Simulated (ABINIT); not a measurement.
NbRu in ABINIT: convergence with pawecutdg

Input of the first run (pawecutdg 16 Ha); the others differ in this setting and in those tied to it:

run.abi

```
# Pseudopotentials
pp_dirpath "./"
pseudos "Ru.GGA_PBE-JTH.xml, Nb.GGA_PBE-JTH.xml"

# Structure
acell 3.0 3.0 3.38 Angstrom
rprim
     1.0000000000     0.0000000000     0.0000000000
     0.0000000000     1.0000000000     0.0000000000
     0.0000000000     0.0000000000     1.0000000000
ntypat 2
znucl 44 41
natom 2
typat 1 2
xred
     0.5000000000     0.5000000000     0.5000000000
     0.0000000000     0.0000000000     0.0000000000

# Plane-wave basis
ecut 16.0
pawecutdg 16.0
pawxcdev 0

# k points
kptopt 1
ngkpt 9 9 8
nshiftk 1
shiftk 0.0 0.0 0.0

# Exchange and correlation
ixc 11

# Bands and occupations
nband 19
occopt 7
tsmear 0.05 eV

# SCF cycle
nstep 100
tolvrs 1.0e-9

# Output
iomode 3
prtwf 0
prtden 0
prteig 0
prtebands 0
```

Potentials or basis: JTH PAW PBE v2.0.

Command:

```bash
$ abinit run.abi > log 2>&1
```

Hardware: 1 thread of Arm Neoverse V2, on a shared host.

| pawecutdg | energy less the tightest run, at zero smearing (meV/atom) | pressure (GPa) | SCF cycles | CPU time (s) | peak memory (GiB) |
| --- | --- | --- | --- | --- | --- |
| 16 Ha | -0.99 | 12.24 | 12 | 28 | 0.11 |
| 19.2 | -0.38 | 12.34 | 12 | 27 | 0.1 |
| 24 | 0.13 | 12.35 | 12 | 28 | 0.11 |
| 28.8 | 0.00 | 12.40 | 12 | 28 | 0.11 |
| 35.2 | -0.05 | 12.34 | 12 | 28 | 0.11 |
| 43.2 | 0.06 | 12.38 | 12 | 29 | 0.12 |
| 52.8 | 0.00 | 12.33 | 13 | 31 | 0.12 |

Against the tightest run, the energy stays within 1 meV/atom from 16 Ha on; the pressure stays within 0.1 GPa from 16 Ha on. The tightest run that finished is the yardstick and may itself not be fully converged.
